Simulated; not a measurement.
# TaCuN2 (R-3m): further runs

Runs on TaCuN2. Level: LDA. Tasks: single point, equation of state.

Program: an electronic-structure code. These are calculated values, not measurements. Logs are shortened: lines on timing, memory, paths and dates and some standing lists are left out, and cuts for length are marked.

**1. Starting point**

The structure is trigonal, space group R-3m (No. 166). Conventional cell: a = 3.136 Å, b = 3.136 Å, c = 17.438 Å, α = 90.00°, β = 90.00°, γ = 120.00°. Around Ta (site symmetry -3m) lie 6 N at 1.99 Å. Cu (site symmetry -3m) is surrounded by 2 N at 2.08 Å. Around N (site symmetry 3m) lie 3 Ta at 1.99 Å and 1 Cu at 2.08 Å.

**2. Single point, LDA, 11.63 Å³/atom (volume scaled by 0.94)**

input.yaml reads:

```yaml
crystal:
  lattice:
    - [1.5359910185, 0.886804828, 5.6940075213]
    - [-1.5359910185, 0.886804828, 5.6940075213]
    - [0.0, -1.773609656, 5.6940075213]
  atoms:
    - { symbol: Ta, position: [0.5, 0.5, 0.5] }
    - { symbol: Cu, position: [0.0, 0.0, 0.0] }
    - { symbol: "N", position: [0.881, 0.881, 0.881] }
    - { symbol: "N", position: [0.119, 0.119, 0.119] }
kpoints:
  mp_grid: { grid: [10, 10, 10] }
scf:
  occupations: { method: fermi_dirac, width: 0.05 }
hamiltonian:
  xc: lda
  pseudopotentials: { kind: all_electron, lapw: { basis_error: 0.002 } }
output:
  forces: true
  stress: true
  eigenvalues: true
```

Potentials or basis: all-electron LAPW, scalar-relativistic.

The run is started by

```sh
$ dft run input.yaml --threads 2 --pin off --max-ram 8192MiB --backend cpu --events-out ev --progress --plain --runs-dir out
```

Log:

```text
Warning: RAYON_NUM_THREADS=2 ignored (pool sized by the plan → 2); use --threads N
LAPW: plane waves up to 10.676 Å⁻¹, error target 2.0e-3 eV per atom; small_component_spin mean_spin; N in spheres of 0.807 Å, 7 of its electrons in bands, Dirac shells []; Cu in spheres of 1.144 Å, 19 of its electrons in bands, Dirac shells []; Ta in spheres of 1.144 Å, 45 of its electrons in bands, Dirac shells [] (how accurate: hamiltonian.pseudopotentials.lapw.basis_error, Limitations)
Engine: dft, x86_64-unknown-linux-gnu
Pseudopotentials: kind: all_electron
Pseudopotential: Ta, LAPW, valence charge 45, lapw/all_electron/scalar/gaussian/Ta, Koelling and Harmon's equation, gaussian nucleus
Pseudopotential: Cu, LAPW, valence charge 19, lapw/all_electron/scalar/gaussian/Cu, Koelling and Harmon's equation, gaussian nucleus
Pseudopotential: N, LAPW, valence charge 7, lapw/all_electron/scalar/gaussian/N, Koelling and Harmon's equation, gaussian nucleus
Functional definition: SPW92
  exchange = slater_x
  correlation = pw_c
Crystal: 4 atoms, lattice volume = 46.536 Å³
Basis set: ecut = 434.2160405967277 eV, 961 PW (Γ), FFT grids on a1−a3, a2−a3, a3, exchange–correlation at level 2
Bands: 47, of which v1, the nominal top of the filled ones, is band 39 counted from 1 (38 counted from 0)
Symmetry: 12 space group operations
Space group: R-3m (ITA 166), of the structure as read, at distance tolerance 3.6e-5 Å
k-points: 116 of 1000
Non-local potential: Ta, projectors of the file, none
Non-local potential: Cu, projectors of the file, none
Non-local potential: N, projectors of the file, none
Initial density: superposition of atomic densities (chi_scale 0.1, normalization cell, long waves kept (reshape's long-wave potential 0.02 eV rms))
Initial wavefunctions: plane waves of lowest kinetic energy (no species holds an atomic orbital)
Functional: x = slater, c = lda
iter 1 solved again at ethr=6.50e-2 eV; its pass at ethr=1.00e-1 eV (dr2=5.07e1 eV) is discarded
SCF iter   1: F=—  HF=-472254.390718 eV  |F-HF|=—  |Δ(HF+E_count)|=         —  Δρ=2.23e-1  dr2=5.07e1  ethr=6.50e-2  ⟨swp⟩=2.0  Hψ=32191  notcnv=0
preconditioner: auto → LDOS  [metal: Δε(μ)=0.005 eV  Ē_g=19.305 eV  σ=0.050 eV  W_gap=0.02  n_scr=22 (ndim 8)  ℏωp=36.9 eV  f_vac=0.076  D(μ)=6.19/eV (n_scr^D=98)  β→1.0]
iter 2 solved again at ethr=5.43e-3 eV; its pass at ethr=6.50e-2 eV (dr2=4.23e0 eV) is discarded
SCF iter   2: F=—  HF=-472246.478275 eV  |F-HF|=—  |Δ(HF+E_count)|=    7.91e0  Δρ=6.03e-2  dr2=4.23e0  ethr=5.43e-3  ⟨swp⟩=2.0  Hψ=27678  notcnv=0
SCF iter   3: F=—  HF=-472246.252330 eV  |F-HF|=—  |Δ(HF+E_count)|=         —  Δρ=2.94e-2  dr2=4.00e-1  ethr=5.43e-3  ⟨swp⟩=3.0  Hψ=17722  notcnv=0
the basis was enlarged: its passes take 394.8 KiB over the memory plan, 2 of 2 planned eigensolver slots
SCF iter   4: F=—  HF=-472246.109819 eV  |F-HF|=—  |Δ(HF+E_count)|=   1.43e-1  Δρ=3.49e-2  dr2=6.42e-1  ethr=5.12e-4  ⟨swp⟩=3.0  Hψ=18823  notcnv=0
SCF iter   5: F=—  HF=-472245.317501 eV  |F-HF|=—  |Δ(HF+E_count)|=   7.92e-1  Δρ=7.74e-3  dr2=1.04e-1  ethr=5.12e-4  ⟨swp⟩=3.0  Hψ=16850  notcnv=0
SCF iter   6: F=—  HF=-472245.225421 eV  |F-HF|=—  |Δ(HF+E_count)|=   9.21e-2  Δρ=2.55e-3  dr2=1.20e-2  ethr=1.33e-4  ⟨swp⟩=3.0  Hψ=17377  notcnv=0
SCF iter   7: F=—  HF=-472245.222518 eV  |F-HF|=—  |Δ(HF+E_count)|=   2.90e-3  Δρ=1.70e-3  dr2=6.47e-3  ethr=1.54e-5  ⟨swp⟩=3.0  Hψ=17668  notcnv=0
SCF iter   8: F=—  HF=-472245.220562 eV  |F-HF|=—  |Δ(HF+E_count)|=   1.96e-3  Δρ=1.02e-3  dr2=1.58e-3  ethr=8.29e-6  ⟨swp⟩=2.0  Hψ=15531  notcnv=0
SCF iter   9: F=—  HF=-472245.220053 eV  |F-HF|=—  |Δ(HF+E_count)|=   5.09e-4  Δρ=2.51e-4  dr2=9.61e-5  ethr=2.03e-6  ⟨swp⟩=2.0  Hψ=15532  notcnv=0
SCF iter  10: F=-472245.220020 eV  HF=-472245.220020 eV  |F-HF|=1.90e-8  |Δ(HF+E_count)|=   3.23e-5  Δρ=7.89e-6  dr2=1.76e-8  ethr=1.23e-7  ⟨swp⟩=2.0  Hψ=15533  notcnv=0
SCF 1 converged in 10 iterations: F = -472245.220020 eV  dr2 = 1.76e-8
SCF converged after 10 iterations
Free energy (F): -472245.220020 eV
Harris-Foulkes:  -472245.220020 eV  (|F-HF|=1.90e-8)
Internal energy: -472245.220018 eV  (E = F + TS)
E sigma→0 (E₀):  -472245.220019 eV
Entropy (-TS):   -0.000002 eV (-0.001 meV/atom)
Fermi energy:    16.408920 eV
--- Per-component energies (eV) ---
  E_band       = -7220.166791
  E_kinetic    = 522225.864777
  E_xc         = -10500.338396
  E_electrostatic = -983970.746399  (all electrons and nuclei)
  E_smearing   = -0.000002  (= −TS)
  E_closure    = 0.000000  (closes the sum)
  E_atoms      = -472210.822076  (free atoms, spherical and without spin; not in F)
  Σ components = -472245.220020   (vs F -472245.220020, Δ=0.00e0)
  Basis errors (estimates in eV, not in F): energy 7.2e-4 per atom: plane waves 6.4e-4 (3.8e-4 summed), levels above the bands 6.6e-92, relativity 1.3e-8, radial functions 8.2e-5, core shells 1.2e-9; eigenvalues (radial functions only) 5.8e-6; not estimated: angular momenta, meshes, grids; target (lapw.basis_error) 2.0e-3; muffin-tin radii N 0.807 Å, Cu 1.144 Å, Ta 1.144 Å
--- Forces (eV/Å), atoms counted from 1 ---
  atom   1  Ta    -0.00000000     0.00000000    -0.00000000
  atom   2  Cu    -0.00000000     0.00000000     0.00000000
  atom   3  N      0.00000000    -0.00000000     7.69010416
  atom   4  N     -0.00000000     0.00000000    -7.69010416
  max |Σ_I F_I| component: 8.88e-16 eV/Å
--- Stress (GPa, compression-positive) ---
       41.109432       0.000000       0.000000
        0.000000      41.109432       0.000000
        0.000000       0.000000       9.418431
  P = ⅓ Tr σ = 30.5458 GPa (305.458 kbar)
--- Band table (eV; the first three rows and the last of 116) ---
  k-point 0: bands = ["-517.2062", "-378.2122", "-378.1830", "-378.1830", "-355.9757", "-355.9757", "-200.3144", "-200.2923", "-200.2923", "-200.2600", "-200.2600", "-95.1392", "-53.0822", "-52.9145", "-52.9145", "-52.0093", "-18.7962", "-18.4720", "-18.4720", "-3.7761", "-3.6721", "-3.6484", "-3.6484", "-3.6306", "-3.6306", "-3.5820", "-1.0758", "3.5410", "8.2696", "8.9875", "8.9875", "12.4584", "13.3648", "13.8612", "13.8612", "14.1298", "14.1298", "15.5162", "15.5162", "17.4283", "17.6517", "17.6517", "20.7969", "24.0747", "26.3734", "27.5676", "27.5676"]
  k-point 1: bands = ["-517.2062", "-378.2122", "-378.1830", "-378.1830", "-355.9757", "-355.9757", "-200.3144", "-200.2923", "-200.2923", "-200.2600", "-200.2600", "-95.1392", "-53.0822", "-52.9153", "-52.9147", "-52.0042", "-18.7813", "-18.5724", "-18.4927", "-3.7671", "-3.6698", "-3.6523", "-3.6458", "-3.6337", "-3.6309", "-3.5873", "-0.7896", "3.2570", "8.4684", "9.0806", "9.1987", "12.4960", "13.6167", "13.8327", "13.9019", "14.1046", "14.1168", "14.7706", "14.9981", "17.5140", "18.1335", "18.2904", "20.8519", "23.8312", "26.4641", "27.2339", "27.8366"]
  k-point 2: bands = ["-517.2062", "-378.2122", "-378.1830", "-378.1830", "-355.9757", "-355.9757", "-200.3144", "-200.2923", "-200.2923", "-200.2600", "-200.2600", "-95.1391", "-53.0820", "-52.9172", "-52.9152", "-51.9909", "-18.8279", "-18.7405", "-18.5464", "-3.7427", "-3.6637", "-3.6599", "-3.6401", "-3.6396", "-3.6315", "-3.5999", "-0.0451", "2.6444", "9.0085", "9.2971", "9.7617", "12.2947", "13.2832", "13.8131", "13.8797", "14.0603", "14.1090", "14.4179", "14.7056", "17.7658", "18.6568", "19.2960", "20.7555", "23.3028", "26.4329", "26.6150", "27.3047"]
  k-point 115: bands = ["-517.2062", "-378.2122", "-378.1830", "-378.1830", "-355.9757", "-355.9757", "-200.3144", "-200.2923", "-200.2923", "-200.2600", "-200.2600", "-95.1392", "-53.0822", "-52.9145", "-52.9145", "-52.0093", "-18.7968", "-18.4720", "-18.4720", "-3.7766", "-3.6721", "-3.6484", "-3.6484", "-3.6306", "-3.6306", "-3.5820", "-1.0023", "3.2235", "9.0209", "9.0209", "9.4819", "11.3140", "12.8051", "13.7385", "13.7385", "13.8726", "13.8726", "15.9999", "15.9999", "17.6058", "17.6058", "18.6835", "20.3675", "23.9808", "25.8005", "27.0785", "27.0785"]
```

Run time: 2 min. Hardware: 2 threads of AMD EPYC 7R43 (Zen 3), shared host; peak memory 1.2 GiB.

Results:

* Free energy: -472245.2200 eV
* Pressure: 30.5 GPa
* Largest force: 7.690 eV/Å
* Band gap on the k mesh: 0.90 eV, indirect (least direct gap 1.36 eV)

Caveat: spin-orbit coupling is left out, which moves the levels of the heavy elements; forces of over 1 eV/Å show positions far from the minimum, so gaps and moduli don't describe the material at rest.

**3. Single point, LDA, 11.88 Å³/atom (volume scaled by 0.96)**

Edit input.yaml of step 2 so:

```diff
@@ -2,5 +2,5 @@
   lattice:
-    - [1.5359910185, 0.886804828, 5.6940075213]
-    - [-1.5359910185, 0.886804828, 5.6940075213]
-    - [0.0, -1.773609656, 5.6940075213]
+    - [1.546808213, 0.8930501382, 5.734107487]
+    - [-1.546808213, 0.8930501382, 5.734107487]
+    - [0.0, -1.7861002764, 5.734107487]
   atoms:
```

Potentials or basis: all-electron LAPW, scalar-relativistic.

The run is started by

```sh
$ dft run input.yaml --threads 2 --pin off --max-ram 8192MiB --backend cpu --events-out ev --progress --plain --runs-dir out
```

Run time: 1.9 min. Hardware: 2 threads of AMD EPYC 7R43 (Zen 3), shared host; peak memory 1.2 GiB.

It converged, with:

```yaml
Free_energy: -472245.3877 eV
Pressure: 23.8 GPa
Largest_force: 7.194 eV/Å
Band_gap_on_the_k_mesh: 0.91 eV, indirect (least direct gap 1.36 eV)
```

Caveat: spin-orbit coupling is left out, which moves the levels of the heavy elements; forces of over 1 eV/Å show positions far from the minimum, so gaps and moduli don't describe the material at rest.

**4. Single point, LDA, 12.13 Å³/atom (volume scaled by 0.98)**

Edit input.yaml of step 3 so:

```diff
@@ -2,5 +2,5 @@
   lattice:
-    - [1.546808213, 0.8930501382, 5.734107487]
-    - [-1.546808213, 0.8930501382, 5.734107487]
-    - [0.0, -1.7861002764, 5.734107487]
+    - [1.557476193, 0.8992092993, 5.7736543056]
+    - [-1.557476193, 0.8992092993, 5.7736543056]
+    - [0.0, -1.7984185986, 5.7736543056]
   atoms:
```

The run is started by

```sh
$ dft run input.yaml --threads 2 --pin off --max-ram 8192MiB --backend cpu --events-out ev --progress --plain --runs-dir out
```

Wall time 2 min (2 threads of AMD EPYC 7R43 (Zen 3), shared host); peak memory 1.2 GiB.

It converged, with:

```
Free energy            : -472245.5159 eV
Pressure               : 17.8 GPa
Largest force          : 6.726 eV/Å
Band gap on the k mesh : 0.91 eV, indirect (least direct gap 1.37 eV)
```

Caveat: spin-orbit coupling is left out, which moves the levels of the heavy elements; forces of over 1 eV/Å show positions far from the minimum, so gaps and moduli don't describe the material at rest.

**5. Single point, LDA, 12.38 Å³/atom**

Edit input.yaml of step 4 so:

```diff
@@ -2,5 +2,5 @@
   lattice:
-    - [1.557476193, 0.8992092993, 5.7736543056]
-    - [-1.557476193, 0.8992092993, 5.7736543056]
-    - [0.0, -1.7984185986, 5.7736543056]
+    - [1.568, 0.9052852221, 5.8126666667]
+    - [-1.568, 0.9052852221, 5.8126666667]
+    - [0.0, -1.8105704442, 5.8126666667]
   atoms:
```

The run is started by

```sh
$ dft run input.yaml --threads 2 --pin off --max-ram 8192MiB --backend cpu --events-out ev --progress --plain --runs-dir out
```

It took 2 min on 2 threads of AMD EPYC 7R43 (Zen 3), shared host; peak memory 1.2 GiB.

The run converged. Its results:

```
Free energy            : -472245.6084 eV
Pressure               : 12.3 GPa
Largest force          : 6.284 eV/Å
Band gap on the k mesh : 0.92 eV, indirect (least direct gap 1.37 eV)
```

Caveat: spin-orbit coupling is left out, which moves the levels of the heavy elements; forces of over 1 eV/Å show positions far from the minimum, so gaps and moduli don't describe the material at rest.

**6. Single point, LDA, 12.62 Å³/atom (volume scaled by 1.02)**

Edit input.yaml of step 5 so:

```diff
@@ -2,5 +2,5 @@
   lattice:
-    - [1.568, 0.9052852221, 5.8126666667]
-    - [-1.568, 0.9052852221, 5.8126666667]
-    - [0.0, -1.8105704442, 5.8126666667]
+    - [1.5783844086, 0.9112806632, 5.8511622698]
+    - [-1.5783844086, 0.9112806632, 5.8511622698]
+    - [0.0, -1.8225613264, 5.8511622698]
   atoms:
```

Potentials or basis: all-electron LAPW, scalar-relativistic.

The run is started by

```sh
$ dft run input.yaml --threads 2 --pin off --max-ram 8192MiB --backend cpu --events-out ev --progress --plain --runs-dir out
```

It took 2.2 min on 2 threads of AMD EPYC 7R43 (Zen 3), shared host; peak memory 1.2 GiB.

Results (log left out):

- Free energy: -472245.6684 eV
- Pressure: 7.3 GPa
- Largest force: 5.866 eV/Å
- Band gap on the k mesh: 0.92 eV, indirect (least direct gap 1.37 eV)

Caveat: spin-orbit coupling is left out, which moves the levels of the heavy elements; forces of over 1 eV/Å show positions far from the minimum, so gaps and moduli don't describe the material at rest.

**7. Single point, LDA, 12.87 Å³/atom (volume scaled by 1.04)**

Edit input.yaml of step 6 so:

```diff
@@ -2,5 +2,5 @@
   lattice:
-    - [1.5783844086, 0.9112806632, 5.8511622698]
-    - [-1.5783844086, 0.9112806632, 5.8511622698]
-    - [0.0, -1.8225613264, 5.8511622698]
+    - [1.5886339452, 0.9171982359, 5.8891578946]
+    - [-1.5886339452, 0.9171982359, 5.8891578946]
+    - [0.0, -1.8343964718, 5.8891578946]
   atoms:
```

The run is started by

```sh
$ dft run input.yaml --threads 2 --pin off --max-ram 8192MiB --backend cpu --events-out ev --progress --plain --runs-dir out
```

It took 2 min on 2 threads of AMD EPYC 7R43 (Zen 3), shared host; peak memory 1.2 GiB.

Results (log left out):

```yaml
Free_energy: -472245.6991 eV
Pressure: 2.7 GPa
Largest_force: 5.472 eV/Å
Band_gap_on_the_k_mesh: 0.92 eV, indirect (least direct gap 1.37 eV)
```

Caveat: spin-orbit coupling is left out, which moves the levels of the heavy elements; forces of over 1 eV/Å show positions far from the minimum, so gaps and moduli don't describe the material at rest.

**8. Single point, LDA, 13.12 Å³/atom (volume scaled by 1.06)**

Edit input.yaml of step 7 so:

```diff
@@ -2,5 +2,5 @@
   lattice:
-    - [1.5886339452, 0.9171982359, 5.8891578946]
-    - [-1.5886339452, 0.9171982359, 5.8891578946]
-    - [0.0, -1.8343964718, 5.8891578946]
+    - [1.5987529056, 0.9230404204, 5.9266694658]
+    - [-1.5987529056, 0.9230404204, 5.9266694658]
+    - [0.0, -1.8460808408, 5.9266694658]
   atoms:
```

The run is started by

```sh
$ dft run input.yaml --threads 2 --pin off --max-ram 8192MiB --backend cpu --events-out ev --progress --plain --runs-dir out
```

Run time: 1.7 min. Hardware: 2 threads of AMD EPYC 7R43 (Zen 3), shared host; peak memory 1.2 GiB.

The run converged. Its results:

```yaml
Free_energy: -472245.7032 eV
Pressure: -1.4 GPa
Largest_force: 5.099 eV/Å
Band_gap_on_the_k_mesh: 0.92 eV, indirect (least direct gap 1.37 eV)
```

Caveat: spin-orbit coupling is left out, which moves the levels of the heavy elements; forces of over 1 eV/Å show positions far from the minimum, so gaps and moduli don't describe the material at rest.

**9. Equation of state, LDA**

Potentials or basis: all-electron LAPW, scalar-relativistic.

No new run: the results of the series are fitted here.

What came out:

| Item | Value |
| --- | --- |
| Equilibrium volume | 13.03 Å³/atom |
| Bulk modulus at fixed shape and positions | 213 GPa |
| Pressure derivative of the bulk modulus | 4.1 |

Energy against volume, from the lowest point:
```tsv
volume (Å³/atom)	energy (meV/atom)
11.634	120.79
11.881	78.87
12.129	46.82
12.377	23.70
12.624	8.69
12.872	1.02
13.119	0.00
```

Caveat: the cell was scaled at fixed shape and fractional positions, which overstates the stiffness of a crystal with free parameters, most of all of layers and chains; the run has no spin polarisation. The run has no spin-orbit coupling, so splittings on Ta are missing.
